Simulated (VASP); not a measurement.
Set up this calculation in VASP 6.6.1, as the native input.

- Task: single point
- Functional: PBE
- Potentials or basis: VASP PAW PBE potentials, release 64 (Li_sv, Cd)
- Cutoff: 520 eV
- k mesh: 12 × 12 × 12
- Occupations: gaussian, width 0.1 eV
- Spin: no spin polarisation
- Dipole correction: no
- Further INCAR settings: ALGO = Fast; EDIFF = 1e-07; NBANDS = 23

The structure of LiCd lies in POSCAR:

```
LiCd
1.0
    0.0000000000      3.3324203919      3.3324203919
    3.3324203919      0.0000000000      3.3324203919
    3.3324203919      3.3324203919      0.0000000000
Li Cd
2 2
Direct
    0.2500000000      0.2500000000      0.2500000000
    0.0000000000      0.0000000000      0.0000000000
    0.7500000000      0.7500000000      0.7500000000
    0.5000000000      0.5000000000      0.5000000000
```

The cell comes from a database or a generator and needn't be the stable form of this composition.

These files were run (other wordings do the same):

INCAR

```
SYSTEM = LiCd
ALGO = Fast
EDIFF = 1E-7
ENCUT = 520
GGA = PE
ISIF = 2
ISMEAR = 0
LASPH = .TRUE.
LCHARG = .FALSE.
LREAL = .FALSE.
LWAVE = .FALSE.
NBANDS = 23
NELM = 100
PREC = Accurate
SIGMA = 0.1
```

KPOINTS

```
k-points
0
G
  12 12 12
  0 0 0
```

Potentials or basis: VASP PAW PBE potentials, release 64 (Li_sv, Cd).

Run with:

```console
$ cat potpaw_PBE.64/Li_sv/POTCAR potpaw_PBE.64/Cd/POTCAR > POTCAR
$ mpirun -np 1 vasp_std > vasp.out
```

It gave:

```yaml
Band_gap_on_the_k_mesh: none (metal or under the smearing width)
```

Wall time 4.5 min on 1 thread of Intel(R) Xeon(R) Platinum 8375C CPU @ 2.90GHz (Ice Lake), on a shared host, peak memory 0.26 GiB.
